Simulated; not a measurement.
## BaHg: the effect of functional

The system is BaHg.

```
Hg Ba
1.0
     4.17876    0.00000    0.00000
     0.00000    4.17876    0.00000
     0.00000    0.00000    4.17876
Hg Ba
1 1
Direct
  0.50000 0.50000 0.50000
  0.00000 0.00000 0.00000
```

The cell comes from a database or a generator and needn't be the stable form of this composition.

Alike in all runs:

| Item | Value |
| --- | --- |
| Program | unnamed code |
| Task | band structure |
| Potentials or basis | built-in PAW |
| k mesh | 7 × 7 × 7 |
| Occupations | fermi-dirac, width 0.05 eV |
| Spin | no spin polarisation |

One run gave: pressure -1.5 GPa. Which functional did it use?
A. BLYP
B. RPBE
C. PBEsol
D. LDA
E. revPBE

C.

| functional | cutoff | pressure (GPa) |
| --- | --- | --- |
| LDA | 420 eV (not typed: the program's choice for these potentials) | -2.9 |
| PBEsol | 420 eV (not typed: the program's choice for these potentials) | -1.5 |
| RPBE | 420 eV (not typed: the program's choice for these potentials) | 1.9 |
| revPBE | 420 eV (not typed: the program's choice for these potentials) | 1.5 |
| BLYP | 420 eV (not typed: the program's choice for these potentials) | 2.4 |
| r2SCAN | 500 eV (not typed: the program's choice for these potentials) | -0.2 |

Caveats: the PAW data sets come from PBE, with cores solved anew for the run's functional, which leaves a small shift of forces and pressure.

Runs at the PBE level aren't shown here.

Wall-clock times with 2 atoms in the input: RPBE band structure, 2.8 s; PBEsol band structure, 2.9 s; revPBE band structure, 3.1 s; LDA band structure, 3.4 s; BLYP band structure, 3.9 s; r2SCAN band structure, 5.9 s. They ran on 2 threads of Arm Neoverse V1. Each time covers all that its run computed. The hosts were shared, so the times are rough. The program was a development build.
